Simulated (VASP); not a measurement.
The system is MgGeP2.

```
Ge P Mg
1.0
    -2.87964    2.87964    5.31203
     2.87964   -2.87964    5.31203
     2.87964    2.87964   -5.31203
Ge P Mg
2 4 2
Direct
  0.75000 0.25000 0.50000
  0.00000 0.00000 0.00000
  0.65544 0.12500 0.03044
  0.09456 0.62500 0.96956
  0.37500 0.34456 0.46956
  0.87500 0.90544 0.53044
  0.25000 0.75000 0.50000
  0.50000 0.50000 0.00000
```

The cell comes from a database or a generator and needn't be the stable form of this composition.

```yaml
Program: VASP 6.6.1
Task: relaxation of cell and atoms
Functional: PBEsol
Dispersion: D3
Potentials_or_basis: VASP PAW PBE potentials, release 64 (Ge_d, P, Mg)
Cutoff: 600 eV
k_mesh: 5 × 5 × 5
Occupations: fermi-dirac, width 0.05 eV
Spin: no spin polarisation
```

At the start: pressure -1.9 GPa; volume 22.02 Å³/atom.

Problem. Where does the relaxation end?

Solution. Over 11 steps the energy falls by 3.6 meV/atom and the volume is 21.43 Å³/atom (-2.7 %); space group I-42d (No. 122, to 0.05 Å).

Step by step:
```csv
step,energy change (eV),largest force (eV/Å),pressure (GPa),volume (Å³)
1,0.0000,0.0293,-1.85,176.20
2,-0.0216,0.1026,0.87,169.78
3,-0.0267,0.0794,0.03,171.68
4,-0.0267,0.0785,-0.02,171.77
5,-0.0279,0.0350,-0.03,171.69
6,-0.0285,0.0152,-0.03,171.60
7,-0.0286,0.0102,0.02,171.49
8,-0.0287,0.0073,0.04,171.42
9,-0.0288,0.0012,0.11,171.27
10,-0.0288,0.0007,0.07,171.33
11,-0.0289,0.0006,0.02,171.43
```

Final structure:
```
CELL_PARAMETERS angstrom
-2.86415 2.86415 5.22442
2.86415 -2.86415 5.22442
2.86415 2.86415 -5.22442
ATOMIC_POSITIONS crystal
Ge 0.75000 0.25000 0.50000
Ge 0.00000 0.00000 0.00000
P 0.65429 0.12500 0.02929
P 0.09571 0.62500 0.97071
P 0.37500 0.34571 0.47071
P 0.87500 0.90429 0.52929
Mg 0.25000 0.75000 0.50000
Mg 0.50000 0.50000 0.00000
```

Caveat: the PAW data sets were made with another functional, which shifts forces and pressure a little.

Cost: the PBEsol+D3 cell relaxation behind this (8 atoms in its input) took 13 min (wall time) on one MPI rank of Intel Xeon Platinum 8488C (Sapphire Rapids). The command was `mpirun -np 1 vasp_std > vasp.out`. The host was shared, so the time is rough.
